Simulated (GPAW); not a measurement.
Runs of GPAW 26.7.0 on Mo2C. It takes space group P-3m1 (No. 164, trigonal). The conventional cell has a = 3.056 Å, b = 3.056 Å, c = 4.639 Å, α = 90.00°, β = 90.00°, γ = 120.00°. Mo (site symmetry 3m) is surrounded by 3 C at 2.11 Å. Around C (site symmetry -3m) lie 6 Mo at 2.11 Å. The cell comes from a database or a generator and needn't be the stable form of this composition.

```tsv
task	level	potentials or basis	k mesh	band path	band points	pressure (GPa)	largest force (eV/Å)
band structure	LDA	the program's PAW data sets (release 1.2.1) made for this functional, pw	8 × 8 × 5	GMKGALHA,LM,KH	100	(b)	0.38
band structure	PBEsol	PAW data sets generated in the run's folder for this functional, pw	8 × 8 × 5	GMKGALHA,LM,KH	100	-6.3	0.18
single point	PBEsol	PAW data sets generated in the run's folder for this functional, pw	10 × 10 × 6	-	-	-6.3	0.12
band structure	r2SCAN	GPAW PAW data sets (gpaw-data 1.2.1), pw	8 × 8 × 5	GMKGALHA,LM,KH	100	(a)	0.03
```

Alike in all rows: no spin polarisation; cell as given; cutoff (eV) 800; smearing fermi-dirac 0.05 eV.

Problem. Estimate the missing entries.

Solution. (a) -0.4; (b) -12.0.

Caveats: the PAW data sets were made with another functional, which shifts forces and pressure a little (some runs).

Not every run made on this cell is shown here.

Wall-clock times with 3 atoms in the input: LDA band structure, 34 s; PBEsol single point, 56 s; PBEsol band structure, 79 s; r2SCAN band structure, 3.9 min. They ran on one thread of various AMD EPYC and Arm Neoverse processors. Each time covers all that its run computed. The hosts were shared with other jobs.
